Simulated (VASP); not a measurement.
# HCl (Fmmm) in VASP: a series of runs

Aim: see how the results for HCl move with the level of theory and the settings. Levels: PBE, r2SCAN. Tasks: electric field gradients.

Program: VASP 6.6.1. These are calculated values, not measurements. Logs are shortened: lines on timing, memory, paths and dates and some standing lists are left out, and cuts for length are marked.

### 1 Starting point

It takes space group Fmmm (No. 69, orthorhombic). Conventional cell: a = 5.030 Å, b = 5.350 Å, c = 5.710 Å, α = 90.00°, β = 90.00°, γ = 90.00°. H (site symmetry mmm) is surrounded by 6 Cl at 2.52 to 2.85 Å. Cl (site symmetry mmm) has 6 H at 2.52 to 2.85 Å as nearest neighbours.

### 2 Electric field gradients, PBE (z stretched by -2 % at fixed volume, PAW files)

File INCAR:

```
  PREC = Accurate
  ENCUT = 520
  EDIFF = 1E-8
  ISMEAR = -1
  SIGMA = 0.02
  LREAL = F
  LASPH = T
  NELM = 100
  ALGO = Normal
  ISIF = 2
  LWAVE = F
  LCHARG = F
  GGA = PE
  LEFG = T
  NBANDS = 11
```

File KPOINTS:

```
Automatic mesh
0
Gamma
  10 10 10
```

File POSCAR:

```
HCl
1.0
    0.0000000000      2.7021580568      2.7979000000
    2.5405336497      0.0000000000      2.7979000000
    2.5405336497      2.7021580568      0.0000000000
H Cl
1 1
Direct
    0.0000000000      0.0000000000      0.0000000000
    0.5000000000      0.5000000000      0.5000000000
```

Potentials or basis: VASP PAW PBE potentials, release 64 (H, Cl).

On the command line:

```sh
$ cat potpaw_PBE.64/H/POTCAR potpaw_PBE.64/Cl/POTCAR > POTCAR
$ mpirun -np 1 vasp_std > vasp.out
```

OUTCAR:

```text
PREC = Accurate
   ENCUT = 520
   EDIFF = 1E-8
   ISMEAR = -1
   LREAL = F
   LASPH = T
   NELM = 100
   ISIF = 2
   GGA = PE

 ion  position               nearest neighbor table
   1  0.000  0.000  0.000-
   2  0.500  0.500  0.500-

  LATTYP: Found a face centered orthorhombic cell.
 ALAT       =     5.0810672994
 B/A-ratio  =     1.0636182902
 C/A-ratio  =     1.1013040510

  Lattice vectors:

 A1 = (   0.0000000000,   2.7021580568,   2.7979000000)
 A2 = (   2.5405336497,   0.0000000000,   2.7979000000)
 A3 = (   2.5405336497,   2.7021580568,   0.0000000000)

Analysis of symmetry for initial positions (statically):
=====================================================================
 Subroutine PRICEL returns:
 Original cell was already a primitive cell.

 Routine SETGRP: Setting up the symmetry group for a
 face centered orthorhombic supercell.

 Subroutine GETGRP returns: Found  8 space group operations
 (whereof  8 operations were pure point group operations)
 out of a pool of  8 trial point group operations.

The static configuration has the point symmetry D_2h.

Analysis of symmetry for dynamics (positions and initial velocities):
=====================================================================
 Subroutine PRICEL returns:
 Original cell was already a primitive cell.

 Routine SETGRP: Setting up the symmetry group for a
 face centered orthorhombic supercell.

 Subroutine GETGRP returns: Found  8 space group operations
 (whereof  8 operations were pure point group operations)
 out of a pool of  8 trial point group operations.

The dynamic configuration has the point symmetry D_2h.

 Subroutine INISYM returns: Found  8 space group operations
 (whereof  8 operations are pure point group operations),
 and found     1 'primitive' translations

----------------------------------------------------------------------------------------

                                     Primitive cell

  volume of cell :      38.4147

  direct lattice vectors                    reciprocal lattice vectors
     0.000000000  2.702158057  2.797900000    -0.196809044  0.185037289  0.178705458
     2.540533650  0.000000000  2.797900000     0.196809044 -0.185037289  0.178705458
     2.540533650  2.702158057  0.000000000     0.196809044  0.185037289 -0.178705458

  length of vectors
     3.889717544  3.779226857  3.708904068     0.323895413  0.323895413  0.323895413

  position of ions in fractional coordinates (direct lattice)
     0.000000000  0.000000000  0.000000000
     0.500000000  0.500000000  0.500000000

  ion indices of the primitive-cell ions
   primitive index   ion index
                 1           1
                 2           2

----------------------------------------------------------------------------------------

 KPOINTS: Automatic mesh

Automatic generation of k-mesh.
 Grid dimensions read from file:
 generate k-points for:   10   10   10

 Generating k-lattice:

  Cartesian coordinates                     Fractional coordinates (reciprocal lattice)
    -0.019680904  0.018503729  0.017870546     0.100000000  0.000000000 -0.000000000
     0.019680904 -0.018503729  0.017870546     0.000000000  0.100000000  0.000000000
     0.019680904  0.018503729 -0.017870546    -0.000000000  0.000000000  0.100000000

  Length of vectors
     0.032389541  0.032389541  0.032389541

  Shift w.r.t. Gamma in fractional coordinates (k-lattice)
     0.000000000  0.000000000  0.000000000

 Subroutine IBZKPT returns following result:
 ===========================================

 Found    171 irreducible k-points:

 Following reciprocal coordinates:
            Coordinates               Weight
  0.000000  0.000000  0.000000      1.000000
  0.100000 -0.000000 -0.000000      8.000000
  0.200000 -0.000000 -0.000000      8.000000
  0.300000  0.000000  0.000000      8.000000
  0.400000  0.000000 -0.000000      8.000000
  0.500000 -0.000000  0.000000      4.000000
[... 16 lines left out ...]
  0.300000  0.300000  0.000000      2.000000
  0.400000  0.300000  0.000000      8.000000
 [... further k-points ...]
   k-points           NKPTS =    171   k-points in BZ     NKDIM =    171   number of bands    NBANDS=     11
   number of dos      NEDOS =    301   number of ions     NIONS =      2
   total plane-waves  NPLWV =  23520
   dimension x,y,z NGX =    30 NGY =   28 NGZ =   28
   dimension x,y,z NGXF=    60 NGYF=   56 NGZF=   56
   ions per type =               1   1
   NGX,Y,Z   is equivalent  to a cutoff of  12.82, 12.32, 12.55 a.u.
   NGXF,Y,Z  is equivalent  to a cutoff of  25.64, 24.63, 25.10 a.u.
 SYSTEM =  unknown system
   PREC   = accura    normal or accurate (medium, high low for compatibility)
   ISTART =      0    job   : 0-new  1-cont  2-samecut
   ICHARG =      2    charge: 1-file 2-atom 10-const
   ISPIN  =      1    spin polarized calculation?
   LNONCOLLINEAR =      F non collinear calculations
   LSORBIT =      F    spin-orbit coupling
   LASPH  =      T    aspherical Exc in radial PAW
   ENCUT  =  520.0 eV  38.22 Ry    6.18 a.u.   7.23  7.03  6.90*2*pi/ulx,y,z
   NELM   =    100;   NELMIN=  2; NELMDL= -5     # of ELM steps
   EDIFF  = 0.1E-07   stopping-criterion for ELM
   LREAL  =      F    real-space projection
   EDIFFG = 0.1E-06   stopping-criterion for IOM
   NSW    =      0    number of steps for IOM
   IBRION =     -1    ionic relax: 0-MD 1-quasi-New 2-CG
   NFREE  =      0    steps in history (QN), initial steepest desc. (CG)
   ISIF   =      2    stress and relaxation
   ISYM   =      2    0-nonsym 1-usesym 2-fastsym
   POTIM  = 0.5000    time-step for ionic-motion
   TEBEG  =    0.0;   TEEND  =   0.0 temperature during run
   PSTRESS=    0.0 pullay stress
   NELECT =       8.0000    total number of electrons
   NUPDOWN=      -1.0000    fix difference up-down
   EMIN   =  10.00;   EMAX   =-10.00  energy-range for DOS
   EFERMI =   0.00;   METHOD = LEGACY
   ISMEAR =    -1;   SIGMA  =   0.02  broadening in eV -4-tet -1-fermi 0-gaus
   EFERMI_NEDOS =   21; number of points for ismear=-14 and -15
   IALGO  =     38    algorithm
   IMIX   =      4    mixing-type and parameters
     AMIX     =   0.40;   BMIX     =  1.00
     AMIX_MAG =   1.60;   BMIX_MAG =  1.00
  volume/ion in A,a.u.               =      19.21       129.62
  Fermi-wavevector in a.u.,A,eV,Ry     =   0.970373  1.833740 12.811579  0.941624
  Thomas-Fermi vector in A             =   2.100503
   LORBIT       =      0    0 simple, 1 ext, 2 COOP (PROOUT), +10 PAW based schemes
   GGA     = PE    functional components
   LHFCALC =     F    Hartree Fock is set to
   AEXX    =    0.0000 exact exchange contribution
   IVDW    =     0    specifies the selected vdW correction
   LEPSILON=     F    determine dielectric tensor
   LRPA    =     F    only Hartree local field effects (RPA)
 non-spin polarized calculation
  energy-cutoff  :      520.00
  volume of cell :       38.41
 maximum number of plane-waves:      1050
 NGX is ok and might be reduce to    30
   NGX = 15   NGY = 15   NGZ = 13

 number of electron       7.9999999 magnetization

 Free energy of the ion-electron system (eV)
  ---------------------------------------------------
  ext. energy  EPLUGINS =         0.00000000
  ---------------------------------------------------
  free energy    TOTEN  =        -3.06490269 eV

  energy without entropy =       -3.06446683  energy(sigma->0) =       -3.06468476

 E-fermi :  -1.8314     XC(G=0):  -7.8474

 val. band max:       -1.8456856077   @ k =   0.0000   0.0000   0.0000
 cond. band min:      -1.8153606442   @ k =   0.0000   0.0000   0.0000
 fundamental gap:      0.0303249636
 Fermi energy:        -1.8313766713

 k-point     1 :       0.0000    0.0000    0.0000
  band No.  band energies     occupation
      1     -15.1056      2.00000
      2      -2.0013      1.99959
      3      -1.9554      1.99595
      4      -1.8457      1.34321
      5      -1.8154      0.61971
      6       9.8537      0.00000
      7      10.6343      0.00000
      8      10.9154      0.00000
      9      11.3800      0.00000
     10      12.8732      0.00000
     11      14.2034      0.00000
[... 309 lines left out ...]
 k-point    24 :       0.4000    0.3000    0.0000
  band No.  band energies     occupation
      1     -14.6956      2.00000
      2      -3.9060      2.00000
      3      -2.6395      2.00000
      4      -2.3044      2.00000
      5      -1.0464      0.00000
      6       8.3953      0.00000
      7       9.2148      0.00000
      8      12.1001      0.00000
      9      12.8125      0.00000
     10      13.8842      0.00000
     11      15.4189      0.00000

 [... further k-points ...]

------------------------ aborting loop because EDIFF is reached ----------------------------------------

  FORCE on cell =-STRESS in cart. coord.  units (eV):
  Direction    XX          YY          ZZ          XY          YZ          ZX
  --------------------------------------------------------------------------------------
  -------------------------------------------------------------------------------------
  Total       -3.3192987     -1.9291656     -1.3961054     -0.0000000      0.0000000      0.0000000
  in kB     -138.4391838    -80.4604047    -58.2278710     -0.0000000      0.0000000      0.0000000
  external PRESSURE =     -92.3758198 kB  Pullay stress =       0.0000000 kB

 VOLUME and BASIS-vectors are now :
 -----------------------------------------------------------------------------
  energy-cutoff  :      520.00
  volume of cell :       38.41
      direct lattice vectors                 reciprocal lattice vectors
     0.000000000  2.702158057  2.797900000    -0.196809044  0.185037289  0.178705458
     2.540533650  0.000000000  2.797900000     0.196809044 -0.185037289  0.178705458
     2.540533650  2.702158057  0.000000000     0.196809044  0.185037289 -0.178705458

 POSITION                                       TOTAL-FORCE (eV/Angst)
 -----------------------------------------------------------------------------------
      0.00000      0.00000      0.00000        -0.000000      0.000000      0.000000
      2.54053      2.70216      2.79790         0.000000      0.000000      0.000000
 -----------------------------------------------------------------------------------
    total drift:                                0.000000     -0.000000      0.000000

  FREE ENERGIE OF THE ION-ELECTRON SYSTEM (eV)
  ---------------------------------------------------
  free  energy   TOTEN  =        -3.0649026864 eV

  energy  without entropy=       -3.0644668285  energy(sigma->0) =       -3.06468476

 Electric field gradients (V/A^2)
---------------------------------------------------------------------
 ion       V_xx      V_yy      V_zz      V_xy      V_xz      V_yz
---------------------------------------------------------------------
   1      -0.592     0.122     0.469    -0.000    -0.000    -0.000
   2      84.341   -19.927   -64.414     0.000     0.000    -0.000
---------------------------------------------------------------------

 Electric field gradients after diagonalization (V/A^2)
 (convention: |V_zz| > |V_xx| > |V_yy|)
----------------------------------------------------------------------
 ion       V_xx      V_yy      V_zz     asymmetry (V_yy - V_xx)/ V_zz
----------------------------------------------------------------------
   1       0.469     0.122    -0.592       0.587
   2     -64.414   -19.927    84.341       0.527
----------------------------------------------------------------------

           NMR quadrupolar parameters

 Cq : quadrupolar parameter    Cq=e*Q*V_zz/h
 eta: asymmetry parameters     (V_yy - V_xx)/ V_zz
 Q  : nuclear electric quadrupole moment in mb (millibarn)
----------------------------------------------------------------------
 ion       Cq(MHz)       eta       Q (mb)
----------------------------------------------------------------------
   1      -0.001       0.587       1.000
   2       0.204       0.527       1.000
----------------------------------------------------------------------
```

Run time: 82 s. Hardware: 1 thread of Intel Xeon Platinum 8488C (Sapphire Rapids), shared host; peak memory 0.19 GiB.

Results:

```
Free energy            : -3.0649 eV
Pressure               : -9.2 GPa
Band gap on the k mesh : none (metal or under the smearing width)
```

Stress tensor (GPa, compression positive):
```
-13.84   0.00   0.00
  0.00  -8.05   0.00
  0.00   0.00  -5.82
```

Levels at points of the mesh, in eV from the Fermi level:
| k point | band 1 | band 2 | band 3 | band 4 | band 5 | band 6 | band 7 | band 8 | band 9 |
| --- | --- | --- | --- | --- | --- | --- | --- | --- | --- |
| (0.00, 0.00, 0.00) | -13.27 | -0.17 | -0.12 | -0.01 | 0.02 | 11.69 | 12.47 | 12.75 | 13.21 |
| (0.50, 0.00, 0.00) | -12.82 | -3.30 | -0.31 | -0.20 | 2.53 | 8.18 | 11.02 | 11.76 | 14.86 |
| (0.50, 0.50, 0.00) | -12.77 | -1.93 | -0.81 | -0.52 | -0.17 | 9.78 | 12.24 | 15.34 | 15.47 |
| (0.50, 0.00, 0.50) | -12.71 | -1.96 | -0.97 | -0.51 | -0.22 | 9.67 | 12.63 | 14.98 | 15.10 |
| (0.00, 0.50, 0.50) | -12.63 | -1.97 | -0.94 | -0.77 | -0.28 | 9.38 | 13.38 | 14.98 | 15.36 |

Electric field gradients, principal values (V/Å²):
| atom | Vxx | Vyy | Vzz |
| --- | --- | --- | --- |
| 1 H | 0.122 | 0.469 | -0.592 |
| 2 Cl | -19.927 | -64.414 | 84.341 |

### 3 Electric field gradients, r2SCAN

File POSCAR:

```
HCl
1.0
    0.0000000000      2.6750000000      2.8550000000
    2.5150000000      0.0000000000      2.8550000000
    2.5150000000      2.6750000000      0.0000000000
H Cl
1 1
Direct
    0.0000000000      0.0000000000      0.0000000000
    0.5000000000      0.5000000000      0.5000000000
```

File INCAR.step1:

```
SYSTEM = HCl
PREC = Accurate
ENCUT = 520
ISMEAR = -1
SIGMA = 0.02
LREAL = .FALSE.
LASPH = .TRUE.
NELM = 100
NBANDS = 11
GGA = PE
ALGO = Normal
EDIFF = 1E-4
LWAVE = .TRUE.
LCHARG = .FALSE.
```

File INCAR.step2:

```
SYSTEM = HCl
PREC = Accurate
ENCUT = 520
EDIFF = 1E-8
ISMEAR = -1
SIGMA = 0.02
LREAL = .FALSE.
LASPH = .TRUE.
NELM = 100
ALGO = Normal
ISIF = 2
LWAVE = .FALSE.
LCHARG = .FALSE.
METAGGA = R2SCAN
LMIXTAU = .TRUE.
LEFG = .TRUE.
NBANDS = 11
ISTART = 1
```

File KPOINTS:

```
regular mesh
0
G
  10 10 10
  0 0 0
```

Potentials or basis: VASP PAW PBE potentials, release 64 (H, Cl).

On the command line:

```sh
$ cat potpaw_PBE.64/H/POTCAR potpaw_PBE.64/Cl/POTCAR > POTCAR
$ cp INCAR.step1 INCAR
$ mpirun -np 1 vasp_std > vasp.out
$ cp INCAR.step2 INCAR
$ mpirun -np 1 vasp_std > vasp.out
```

OUTCAR:

```text
SYSTEM = HCl
   PREC = Accurate
   ENCUT = 520
   EDIFF = 1E-8
   ISMEAR = -1
   LREAL = .FALSE.
   LASPH = .TRUE.
   NELM = 100
   ISIF = 2
   METAGGA = R2SCAN
   ISTART = 1

 ion  position               nearest neighbor table
   1  0.000  0.000  0.000-
   2  0.500  0.500  0.500-

  LATTYP: Found a face centered orthorhombic cell.
 ALAT       =     5.0300000000
 B/A-ratio  =     1.0636182903
 C/A-ratio  =     1.1351888668

  Lattice vectors:

 A1 = (   0.0000000000,   2.6750000000,   2.8550000000)
 A2 = (   2.5150000000,   0.0000000000,   2.8550000000)
 A3 = (   2.5150000000,   2.6750000000,   0.0000000000)

Analysis of symmetry for initial positions (statically):
=====================================================================
 Subroutine PRICEL returns:
 Original cell was already a primitive cell.
[... 528 lines left out ...]
  energy-cutoff  :      520.00
  volume of cell :       38.41
      direct lattice vectors                 reciprocal lattice vectors
     0.000000000  2.675000000  2.855000000    -0.198807157  0.186915888  0.175131349
     2.515000000  0.000000000  2.855000000     0.198807157 -0.186915888  0.175131349
     2.515000000  2.675000000  0.000000000     0.198807157  0.186915888 -0.175131349

 POSITION                                       TOTAL-FORCE (eV/Angst)
 -----------------------------------------------------------------------------------
      0.00000      0.00000      0.00000         0.000000     -0.000000      0.000000
      2.51500      2.67500      2.85500         0.000000      0.000000     -0.000000
 -----------------------------------------------------------------------------------
    total drift:                                0.000000     -0.000000      0.000000

  FREE ENERGIE OF THE ION-ELECTRON SYSTEM (eV)
  ---------------------------------------------------
  free  energy   TOTEN  =        -7.3177978535 eV

  energy  without entropy=       -7.3174983583  energy(sigma->0) =       -7.31764811

 Electric field gradients (V/A^2)
---------------------------------------------------------------------
 ion       V_xx      V_yy      V_zz      V_xy      V_xz      V_yz
---------------------------------------------------------------------
   1      -0.781     0.069     0.712    -0.000    -0.000    -0.000
   2     103.406   -11.423   -91.983    -0.000     0.000    -0.000
---------------------------------------------------------------------

 Electric field gradients after diagonalization (V/A^2)
 (convention: |V_zz| > |V_xx| > |V_yy|)
----------------------------------------------------------------------
 ion       V_xx      V_yy      V_zz     asymmetry (V_yy - V_xx)/ V_zz
----------------------------------------------------------------------
   1       0.712     0.069    -0.781       0.824
   2     -91.983   -11.423   103.406       0.779
----------------------------------------------------------------------

           NMR quadrupolar parameters

 Cq : quadrupolar parameter    Cq=e*Q*V_zz/h
 eta: asymmetry parameters     (V_yy - V_xx)/ V_zz
 Q  : nuclear electric quadrupole moment in mb (millibarn)
----------------------------------------------------------------------
 ion       Cq(MHz)       eta       Q (mb)
----------------------------------------------------------------------
   1      -0.002       0.824       1.000
   2       0.250       0.779       1.000
----------------------------------------------------------------------
```

OUTCAR.step1:

```text
SYSTEM = HCl
   PREC = Accurate
   ENCUT = 520
   ISMEAR = -1
   LREAL = .FALSE.
   LASPH = .TRUE.
[... 560 lines left out ...]
      0.00000      0.00000      0.00000        -0.000000      0.000000     -0.000000
      2.51500      2.67500      2.85500         0.000000     -0.000000      0.000000
 -----------------------------------------------------------------------------------
    total drift:                                0.000000     -0.000000      0.000000

  FREE ENERGIE OF THE ION-ELECTRON SYSTEM (eV)
  ---------------------------------------------------
  free  energy   TOTEN  =        -3.0940914776 eV

  energy  without entropy=       -3.0936720101  energy(sigma->0) =       -3.09388174
```

OSZICAR.step1:

```text
N       E                     dE             d eps       ncg     rms          rms(c)
DAV:   1     0.291682125520E+02    0.29168E+02   -0.32021E+03  3770   0.566E+02
DAV:   2    -0.149048586069E+01   -0.30659E+02   -0.29164E+02  4543   0.104E+02
DAV:   3    -0.346555072791E+01   -0.19751E+01   -0.19725E+01  4714   0.289E+01
DAV:   4    -0.347861499072E+01   -0.13064E-01   -0.13063E-01  4634   0.275E+00
DAV:   5    -0.347873670815E+01   -0.12172E-03   -0.12172E-03  4918   0.252E-01    0.348E+00
DAV:   6    -0.311087656762E+01    0.36786E+00   -0.22822E+00  4247   0.333E+00    0.144E+00
DAV:   7    -0.309807309455E+01    0.12803E-01   -0.39104E-02  4239   0.960E-01    0.790E-01
DAV:   8    -0.309407295103E+01    0.40001E-02   -0.18617E-02  4119   0.724E-01    0.260E-01
DAV:   9    -0.309409147764E+01   -0.18527E-04   -0.28531E-04  4629   0.111E-01
   1 F= -.30940915E+01 E0= -.30938817E+01  d E =-.419468E-03
```

It took 6 min on 1 thread of Intel Xeon Platinum 8488C (Sapphire Rapids), shared host; peak memory 0.21 GiB.

What came out:

- Free energy: -7.3178 eV
- Pressure: -10.5 GPa
- Band gap on the k mesh: none (metal or under the smearing width)

Electric field gradients, principal values (V/Å²):
```tsv
atom	Vxx	Vyy	Vzz
1 H	0.069	0.712	-0.781
2 Cl	-11.423	-91.983	103.406
```

Caveat: the PAW data sets were made with another functional, which shifts forces and pressure a little.
